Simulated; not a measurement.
Runs of the program on MoW. Symmetry: Cmmm, No. 65, orthorhombic system. Conventional cell: a = 3.159 Å, b = 4.469 Å, c = 4.487 Å, α = 90.00°, β = 90.00°, γ = 90.00°. W (site symmetry mmm) has 4 W at 2.74 Å and 4 Mo at 2.74 Å as nearest neighbours. Around Mo (site symmetry mmm) lie 4 Mo at 2.74 Å and 4 W at 2.74 Å. The cell comes from a database or a generator and needn't be the stable form of this composition.

| level | k mesh | cutoff (eV) | mesh quality | V0 of scaled cells (Å³/atom) | B0 (GPa) |
| --- | --- | --- | --- | --- | --- |
| PBEsol | 10 × 10 × 6 | 420 | not flagged | 15.52 | (c) |
| PBE0 | 6 × 6 × 4 | 420 | coarse | (a) | 318 |
| LDA | 10 × 10 × 6 | 420 | not flagged | (b) | 312 |
| r2SCAN | 10 × 10 × 6 | 500 | not flagged | 15.79 | 294 |

Alike in all rows: task equation of state; potentials or basis built-in PAW; no spin polarisation; cell as given; smearing fermi-dirac 0.05 eV.

Estimate the missing entries.

(a) 15.58; (b) 15.25; (c) 301.

Caveats: some runs use coarse meshes; the cell was scaled at fixed shape and fractional positions, which overstates the stiffness of a crystal with free parameters, most of all of layers and chains; the PAW data sets were made with another functional, which shifts forces and pressure a little (some runs).

Runs at the PBE level aren't shown here.

Wall-clock times with 2 atoms in the input: PBEsol equation of state, 23 s on one thread; LDA equation of state, 28 s on one thread; r2SCAN equation of state, 52 s on one thread; PBE0 equation of state, 5.4 min on 2 threads. They ran on Intel Xeon at 2.3 GHz or Intel Xeon at 2.7 GHz. Each time covers all that its run computed. The hosts were shared, so the times are rough. The program was a development build.
